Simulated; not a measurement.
## Ionic part of the dielectric constant of SiO$_{2}$, mode by mode

Level of theory: DFT LDA, scalar-relativistic, plane waves, PAW. Cutoff 420 eV, 6×6×4 k-points (Γ-centred), fixed occupations. No spin polarisation. Phonons by linear response, acoustic sum rule imposed.

It takes space group P3_121 (No. 152, trigonal). Conventional cell: a = 4.866 Å, b = 4.866 Å, c = 5.365 Å, α = 90.00°, β = 90.00°, γ = 120.00°. Si (site symmetry 2) is surrounded by 4 O at 1.61 Å. Around O (site symmetry 1) lie 2 Si at 1.61 Å.

The primitive cell has V = 110.01 Å³ and ε∞,xx = 2.525. Each polar mode adds Δε = (4.92064×10⁷/V)·S/ν² along x, with S its oscillator strength in e²/amu, ν in cm⁻¹ and V in Å³.

**Question.** From these modes, find each Δε and ε0,xx.
```csv
ν (cm⁻¹),S_xx (e²/amu)
128.3,0.00016
255.5,0.01102
374.2,0.1308
434.4,0.3393
693.1,0.037
794.8,0.1512
1063.9,1.762
1146.4,0.03893
```

**Answer.**
```tsv
ν (cm⁻¹)	Δε
128.3	0.00
255.5	0.08
374.2	0.42
434.4	0.80
693.1	0.03
794.8	0.11
1063.9	0.70
1146.4	0.01
```

The sum is 2.153, so ε0,xx = 4.68; the run's tensor has 4.68.

**Question.** Where do the longitudinal modes lie for a wave vector along x?

**Answer.** At 128, 257, 385, 488, 696, 806, 1143, 1223 cm⁻¹. The Lyddane–Sachs–Teller product Π(ν_LO/ν_TO)² = 1.85 matches ε0/ε∞ = 1.85.

Cost: 1 run of about 8.8 core-minutes, on Intel Xeon Processor @ 2.70GHz (shared hosts).

The lattice response perpendicular to the trigonal axis is governed by softness as much as by polarity. The Si–O stretching mode at 1063.9 cm⁻¹ has by far the largest oscillator strength, since it moves oppositely charged Si and O against each other along stiff, polar bonds. Yet the mode at 434.4 cm⁻¹ contributes more to ε0, because the static response scales with the inverse square of the frequency. Together with the mode at 374.2 cm⁻¹ it supplies more than half of the ionic part; such modes in quartz mainly bend Si–O–Si bridges and deform the tetrahedra, which costs little energy.

The longitudinal modes shouldn't be paired with the transverse ones simply by order. The long-range field mixes the two highest modes, so the level at 1143 cm⁻¹ is probably mostly the partner of the weak 1146.4 cm⁻¹ mode, while the strong stretch is pushed up to 1223 cm⁻¹. The static constant is somewhat above experiment for quartz, probably largely because LDA overestimates the electronic polarisability.
